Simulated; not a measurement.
Al₃BC: computed properties

All numbers below come from DFT PBE, scalar-relativistic, plane waves, PAW.

Settings: cutoff 420 eV, Γ-centred mesh 12×12×4 on the computed 10-atom cell, Gaussian smearing of 0.02 eV; no spin polarisation.

The structure is relaxed at this level of theory with its symmetry kept, and needn't be the ground state of this composition.

```cif
data_structure
_symmetry_space_group_name_H-M 'P 1'
_symmetry_Int_Tables_number 1
_cell_length_a 3.5006
_cell_length_b 3.5006
_cell_length_c 11.5631
_cell_angle_alpha 90.000
_cell_angle_beta 90.000
_cell_angle_gamma 120.000
_cell_volume 122.72
loop_
_atom_site_label
_atom_site_type_symbol
_atom_site_fract_x
_atom_site_fract_y
_atom_site_fract_z
_atom_site_occupancy
Al1 Al 0.66667 0.33333 0.92432 1
Al2 Al 0.33333 0.66667 0.07568 1
Al3 Al 0.33333 0.66667 0.42432 1
Al4 Al 0.66667 0.33333 0.57568 1
Al5 Al 0.00000 0.00000 0.75000 1
Al6 Al 0.00000 0.00000 0.25000 1
B1 B 0.00000 0.00000 0.00000 1
B2 B 0.00000 0.00000 0.50000 1
C1 C 0.33333 0.66667 0.25000 1
C2 C 0.66667 0.33333 0.75000 1
```

Problem. Formation energy from the elements' standard states (uncorrected)?

Solution. -0.096 eV/atom.

Problem. Kohn–Sham band gap?

Solution. 0.46 eV.

Problem. Orbital (Löwdin) character of the top 1 eV of the valence band?

Solution. B 2p 64 %, Al 3p 15 %, C 2p 15 %.

Problem. Orbital (Löwdin) character of the lowest 1 eV of the conduction band?

Solution. Al 3p 42 %, Al 3s 16 %, B 2s 13 %, C 2s 8 %, unprojected 12 %.

Problem. Bader charge by site (e)?

Solution. Al (4 in the cell) 2.18, Al (2 in the cell) 2.23, B (2 in the cell) -3.46, C (2 in the cell) -3.14.

It was relaxed from a Materials Project cell. Kohn–Sham gaps at this level usually fall short of measured ones. Löwdin shares on free-atom orbitals overweight diffuse shells in the empty bands.

Wall times with 10 atoms in the input, where recorded: PBE cell relaxation, 60 s; PBE single point, 2.6 min. They ran on one thread of Arm Neoverse V2. Launch command: `dft run input.yaml --threads 1 --pin off --max-ram 2560MiB --backend cpu --events-out ev --progress --plain --runs-dir out`. This isn't a like-for-like benchmark. The hosts were shared, and the program was a development build.
